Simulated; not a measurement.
Here is a calculation.

Contents of input.yaml:

```yaml
crystal:
  lattice:
    - [-1.81, 1.81, 1.81]
    - [1.81, -1.81, 1.81]
    - [1.81, 1.81, -1.81]
  atoms:
    - { symbol: Zr, position: [0.0, 0.0, 0.0] }
kpoints:
  mp_grid: { grid: [8, 8, 8] }
scf:
  occupations: { method: fermi_dirac, width: 0.05 }
hamiltonian:
  xc: pbesol
  pseudopotentials: { kind: all_electron, lapw: { basis_error: 0.002 } }
output:
  forces: true
  stress: true
relax:
  f_tol: 0.005
  max_steps: 60
  cell: {}
```

Potentials or basis: all-electron LAPW, scalar-relativistic.

The run is started by

```sh
$ dft run input.yaml --threads 1 --pin off --max-ram 3072MiB --backend cpu --events-out ev --progress --plain --runs-dir out
```

(1) Estimate the space group after relaxing (to 0.05 Å).

(2) Estimate the relaxed cell.

Results:

(1) Im-3m (No. 229).

(2) a = 3.058 Å, b = 3.058 Å, c = 3.058 Å, α = 109.47°, β = 109.47°, γ = 109.47°.

Run time: the PBEsol cell relaxation behind this took 14 s of wall time on one thread of Intel Xeon at 2.5 GHz (Skylake/Cascade Lake), with a peak memory of 0.25 GiB. The host was shared, so the time is rough. The program was a development build.
